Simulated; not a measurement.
The cell is the one relaxed in the Materials Project (mp-3698), not relaxed further here; entries there can be hypothetical.

An input for SrAlSi and the output that it gave: DFT, LDA, all-electron PAW with datasets made for the crystal, scalar-relativistic.

```yaml
crystal:
  lattice:
    - [4.2497802178, 0.0, 0.0]
    - [-2.1248901089, 3.6804176291, 0.0]
    - [0.0, 0.0, 4.77949609]
  atoms:
    - { symbol: Sr, position: [0.0, 0.0, 0.0] }
    - { symbol: Al, position: [0.6666666667, 0.3333333333, 0.5] }
    - { symbol: Si, position: [0.3333333333, 0.6666666667, 0.5] }
kpoints:
  mp_grid: { grid: [9, 9, 7] }
  band_path:
    path:
      - [0.0, 0.0, 0.0]
      - [0.5, 0.0, 0.0]
      - [0.3333333333, 0.3333333333, 0.0]
      - [0.0, 0.0, 0.0]
      - [0.0, 0.0, 0.5]
      - [0.5, 0.0, 0.5]
      - [0.3333333333, 0.3333333333, 0.5]
      - [0.0, 0.0, 0.5]
      - [0.5, 0.0, 0.5]
    npoints: 8
scf:
  occupations: { method: fermi_dirac, width: 0.05 }
hamiltonian:
  xc: lda
  pseudopotentials: { kind: all_electron, datasets: crystal }
output:
  forces: true
  stress: true
  eigenvalues: true
  efg: { contact_densities: true }
```

What the program printed:

```
hamiltonian.pseudopotentials.datasets: crystal makes datasets for this crystal and solves the spheres of its atoms anew in each pass: cutoff 220.0 eV, the density's 880.0 eV; for an error of 0.50 meV an atom under PBE, 1.5 meV for the cell; an energy difference from a run of another recipe may be off by several times the error for the cell, under r2SCAN by more, where some 0.1 meV an atom stays at smaller errors; Al in spheres of 1.196 Å, 3 of its electrons in bands; Si in spheres of 1.254 Å, 4 of its electrons in bands; Sr in spheres of 1.376 Å, 10 of its electrons in bands
band count auto-derived: 14 (N_el = 17.0; filled up to band 9; 13 by the electrons, moments and atoms)
Sr: output.efg is read without spin–orbit coupling, which moves field gradients at and beside such atoms by some per cent and up to a factor of two; PAW files take it under magnetization.noncollinear and magnetization.spin_orbit
Engine: dft
Pseudopotentials: kind: all_electron
Pseudopotential: Sr, paw, valence charge 10, recommended cutoff 220 eV (normal), Koelling and Harmon's equation, gaussian nucleus
Pseudopotential: Al, paw, valence charge 3, recommended cutoff 220 eV (normal), Koelling and Harmon's equation, gaussian nucleus
Pseudopotential: Si, paw, valence charge 4, recommended cutoff 220 eV (normal), Koelling and Harmon's equation, gaussian nucleus
Functional definition: SPW92
  exchange = slater_x
  correlation = pw_c
Crystal: 3 atoms, lattice volume = 74.756 Å³
Basis set: ecut = 220 eV, 563 PW (Γ)
Bands: 14, of which v1, the nominal top of the filled ones, is band 9 counted from 1 (8 counted from 0)
Symmetry: 12 space group operations
Space group: P-6m2 (ITA 187), of the structure as read, at distance tolerance 4.2e-5 Å
k-points: 48 of 567 (time reversal used)
Non-local potential: Sr, projectors of the file, l = 0: 2, l = 1: 2, l = 2: 2
Non-local potential: Al, projectors of the file, l = 0: 1, l = 1: 1
Non-local potential: Si, projectors of the file, l = 0: 1, l = 1: 1
PAW form: soft (Blöchl's): semilocal exchange-correlation on the pseudo side does not see the compensation charge
PAW one-centre angular grid: Sr, 110 points (default); XC on its mesh's 1893 points in the sphere
PAW one-centre angular grid: Al, 110 points (default); XC on its mesh's 1957 points in the sphere
PAW one-centre angular grid: Si, 110 points (default); XC on its mesh's 1971 points in the sphere
Initial density: superposition of atomic densities (neutral atoms: chi_scale 0, normalization atom)
Initial wavefunctions: pseudopotential atomic-orbital guess
Functional: x = slater, c = lda
iter 1 solved again at ethr=4.47e-3 eV; its pass at ethr=1.00e-1 eV (dr2=7.61e-1 eV) is discarded
SCF iter   1: F=—  HF=-100869.012459 eV  |F-HF|=—  |Δ(HF+E_count)|=         —  Δρ=2.47e-2  dr2=8.14e-1  ethr=4.47e-3  ⟨swp⟩=3.9  Hψ=4308  notcnv=0
preconditioner: auto → none  [metal: Δε(μ)=0.065 eV  Ē_g=7.270 eV  σ=0.050 eV  W_gap=0.31  n_scr=8 (ndim 8)  ℏωp=12.9 eV  f_vac=0.003  D(μ)=1.31/eV (n_scr^D=8)  sad-step TF]
SCF iter   2: F=—  HF=-100868.870444 eV  |F-HF|=—  |Δ(HF+E_count)|=   1.42e-1  Δρ=1.48e-2  dr2=2.91e-1  ethr=4.47e-3  ⟨swp⟩=2.1  Hψ=1348  notcnv=0
iter 3 solved again at ethr=1.10e-4 eV; its pass at ethr=1.71e-3 eV (dr2=1.87e-2 eV) is discarded
SCF iter   3: F=—  HF=-100868.800903 eV  |F-HF|=—  |Δ(HF+E_count)|=   6.95e-2  Δρ=3.30e-3  dr2=1.94e-2  ethr=1.10e-4  ⟨swp⟩=2.4  Hψ=3521  notcnv=0  defer=10
SCF iter   4: F=—  HF=-100868.794505 eV  |F-HF|=—  |Δ(HF+E_count)|=   6.40e-3  Δρ=9.62e-4  dr2=1.88e-3  ethr=1.10e-4  ⟨swp⟩=3.4  Hψ=1703  notcnv=0  defer=1
SCF iter   5: F=—  HF=-100868.794436 eV  |F-HF|=—  |Δ(HF+E_count)|=   6.89e-5  Δρ=3.21e-4  dr2=2.12e-4  ethr=1.11e-5  ⟨swp⟩=2.4  Hψ=1607  notcnv=0  defer=1
SCF iter   6: F=—  HF=-100868.794376 eV  |F-HF|=—  |Δ(HF+E_count)|=   6.03e-5  Δρ=8.35e-5  dr2=9.95e-6  ethr=1.25e-6  ⟨swp⟩=3.1  Hψ=1259  notcnv=0  defer=1
SCF iter   7: F=—  HF=-100868.794373 eV  |F-HF|=—  |Δ(HF+E_count)|=   3.45e-6  Δρ=2.80e-5  dr2=1.48e-6  ethr=5.85e-8  ⟨swp⟩=3.0  Hψ=1283  notcnv=0
SCF iter   8: F=-100868.794372 eV  HF=-100868.794372 eV  |F-HF|=1.82e-8  |Δ(HF+E_count)|=   5.31e-7  Δρ=3.72e-6  dr2=1.94e-8  ethr=8.70e-9  ⟨swp⟩=3.0  Hψ=1313  notcnv=0
SCF 1 converged in 8 iterations: F = -100868.794372 eV  dr2 = 1.94e-8
  Residual-converged pass: ⟨swp⟩=4.1  Hψ=1550  notcnv=0  max |occ|·‖R‖ = 6.3e-6 eV (tolerance 6.5e-6 eV)  dr2=1.62e-8  dr2_onsite=5.61e-9  max |Δocc| = 3.9e-9
  greatest PAW one-centre occupation: 0.984 electrons in one spin orbital (limit 2), on the Sr atom at site 0 (counted from 0), in its partial waves of l = 0
NSCF: frozen V_eff on 65 k-points
SCF converged after 8 iterations
Free energy (F): -100868.794372 eV
Harris-Foulkes:  -100868.794372 eV  (|F-HF|=1.82e-8)
Internal energy: -100868.784962 eV  (E = F + TS)
E sigma→0 (E₀):  -100868.789667 eV
Entropy (-TS):   -0.009411 eV (-3.137 meV/atom)
Past the cutoff: the bands carry plane waves up to 1.75 times it, of which those up to 1.5 times it add -0.000123 eV an atom, each by itself; the spheres take 0.000067 eV an atom off the energy for waves past 1.75 times it
By the cutoff:   a pressure is off by up to 0.005 GPa (1.2 times the spheres' own share and the shells' term, over an atom's volume, and 0.004 GPa: a bound that held against runs at twice the plane waves)
Past the cutoffs: a stress includes 0.0005 GPa for waves and charges beyond them, in addition to the slope of what the spheres take
In the spheres:  the bands' charges fall short by 3.8e-6 e at most (sound up to 1e-3)
Fermi energy:    8.467863 eV
--- Per-component energies (eV) ---
  The terms above E_closure are by the made datasets' own strengths, without shells solved beside the bands.
--- Forces (eV/Å), atoms counted from 1 ---
  atom   1  Sr     0.00000000    -0.00000000     0.00000000
  atom   2  Al    -0.00000000     0.00000000     0.00000000
  atom   3  Si     0.00000000    -0.00000000     0.00000000
  max |Σ_I F_I| component: 3.32e-17 eV/Å
--- Stress (GPa, compression-positive) ---
       -2.844519       0.000000       0.000000
        0.000000      -2.844519       0.000000
        0.000000       0.000000      -3.212011
  P = ⅓ Tr σ = -2.9670 GPa (-29.670 kbar)
--- PAW observables at the nuclei: V_zz in 10²¹ V/m², potentials from the cell's mean, atoms counted from 1 ---
  atom   1  Sr V_zz =    +1.512442   η = 0.0000   by run symmetry: allowed
            electrostatic potential = -5503.720569 V   contact ρ = 399329.454507 e/Å³
  atom   2  Al V_zz =    +0.757807   η = 0.0000   by run symmetry: allowed
            electrostatic potential = -1225.775096 V   contact ρ = 9991.616943 e/Å³
  atom   3  Si V_zz =    +0.276518   η = 0.0000   by run symmetry: allowed
            electrostatic potential = -1356.446172 V   contact ρ = 12701.684548 e/Å³
--- Band table (eV; the first three rows and the last of 48) ---
  k-point 0: bands = ["-26.8365", "-8.9712", "-8.8129", "-8.8129", "-1.2490", "6.7270", "7.1317", "7.1317", "8.0018", "9.2641", "10.8779", "10.8779"]
  k-point 1: bands = ["-26.8362", "-8.9876", "-8.8120", "-8.8120", "-1.1534", "5.9379", "7.1878", "7.1878", "8.8315", "9.3967", "10.4911", "10.4911"]
  k-point 2: bands = ["-26.8356", "-9.0241", "-8.8100", "-8.8100", "-0.9214", "4.9546", "7.3256", "7.3256", "9.4868", "9.9921", "9.9921", "10.2427"]
  k-point 47: bands = ["-26.8225", "-8.9822", "-8.9419", "-8.9419", "0.7982", "2.6317", "4.9548", "6.8850", "7.6431", "10.5994", "12.4572", "12.9256"]
```

Time and hardware: the run behind this (3 atoms in its input) took 6.6 s on one thread (processor not recorded). The program was a development build.
